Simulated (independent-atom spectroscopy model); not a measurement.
Simulated ion backscattering from a thin film (Rutherford cross sections with L'Ecuyer screening, mean atomic weights, no energy loss or resonances); ideal resolution, and atoms about as light as the ion give no peak. Conditions: 1.5 MeV ⁴He ions, scattering angle 170°.

Question: Which composition gives this spectrum?

```
energy (keV)  relative intensity
         829                 7.5
        1336               100.0
```

In this model the signal per atom, relative to the largest, is 0.0523 for the peak at 829, 1.00 for the peak at 1336.

A. Ba₇Al₁₀
B. BaAl
C. BaAl₄
D. BaAl₂

Answer: A. Assignments: 829 Al, 1336 Ba. Intensity over signal per atom gives Al 7.5/0.0523 ≈ 140, Ba 100.0/1.00 ≈ 100, in the ratio 10 : 7.
